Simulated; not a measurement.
Crystal: LaS.

```
La S
1.0
     0.00000    2.92700    2.92700
     2.92700    0.00000    2.92700
     2.92700    2.92700    0.00000
La S
1 1
Cartesian
  0.0000 0.0000 0.0000
  2.9270 2.9270 2.9270
```

Program: an electronic-structure code. Alike in all runs: potentials or basis built-in PAW; cell as given; cutoff (eV) 420.

Question: Order these runs on this cell by their pressure, lowest first.
A. level BLYP; spin off; k mesh 8 × 8 × 8; smearing fermi-dirac 0.05 eV; points for each segment of the path 14
B. level PBEsol; spin off; k mesh 8 × 8 × 8; smearing fermi-dirac 0.05 eV; points for each segment of the path 14
C. level PBE; spin off; k mesh 8 × 8 × 8; smearing gaussian 0.012 eV
D. level RPBE; spin off; k mesh 8 × 8 × 8; smearing fermi-dirac 0.05 eV; points for each segment of the path 14
E. level LDA; spin SOC, no magnetisation; k mesh 6 × 6 × 6; smearing fermi-dirac 0.05 eV; points for each segment of the path 14

Answer: E (-3.9 GPa), B (-2.1 GPa), C (1.2 GPa), D (3.2 GPa), A (5.8 GPa).

Caveats: the PAW data sets come from PBE, with cores solved anew for the run's functional, which leaves a small shift of forces and pressure (some runs).

Wall time of the runs with 2 atoms in the input: PBE single point, 0.78 s; BLYP band structure, 1.8 s; PBEsol band structure, 1.9 s; RPBE band structure, 1.9 s; LDA band structure with spin-orbit coupling, 13 s. They ran on 2 threads of Arm Neoverse V1. Each time covers all that its run computed. The hosts were shared, so the times are rough. The program was a development build.
